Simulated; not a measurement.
# Equation of state of KNiF3 under PBEsol

```
CELL_PARAMETERS angstrom
4.00000 0.00000 0.00000
0.00000 4.00000 0.00000
0.00000 0.00000 4.00000
ATOMIC_POSITIONS crystal
Ni 0.50000 0.50000 0.50000
K 0.00000 0.00000 0.00000
F 0.50000 0.00000 0.50000
F 0.00000 0.50000 0.50000
F 0.50000 0.50000 0.00000
```

The cell was scaled at fixed shape and fractions and run with an electronic-structure code, all-electron LAPW, scalar-relativistic; PBEsol, k mesh 7 × 7 × 7 on the cell of 5 atoms, fermi-dirac occupations of 0.05 eV, collinear spin, ferromagnetic start, no spin-orbit coupling. Energies are those that the program minimises, any entropy of the smearing included. The magnetic state is the one that the start led to, which needn't be the lowest.

| V (Å³/atom) | energy over the lowest row (meV/atom) |
| --- | --- |
| 12.0320 | 14.282 |
| 12.2880 | 6.202 |
| 12.5440 | 1.565 |
| 12.8000 | 0.000 |
| 13.0560 | ? |
| 13.3120 | 4.797 |
| 13.5680 | 10.589 |

Q: Fit the third-order Birch-Murnaghan form, give V0, B0 and B′, and predict the energy left open.

A: With y = (V0/V)^(2/3), E = E0 + (9 V0 B0/16) [(y - 1)³ B′ + (y - 1)² (6 - 4y)]. Least squares through the rows shown give V0 = 12.8133 Å³/atom, E0 = -0.002 meV, B0 = 85.18 GPa (1 eV/Å³ = 160.218 GPa) and B′ = 4.74, with a largest miss of 0.003 meV. At V = 13.0560 the form with these constants gives 1.177 meV; the run gave 1.177 meV an atom.

Timing: the PBEsol equation of state behind this (5 atoms in its input) took 3.7 min of wall time on 4 threads of Intel Xeon at 2.5 GHz (Skylake/Cascade Lake). The host was shared, so the time is rough. The program was a development build.
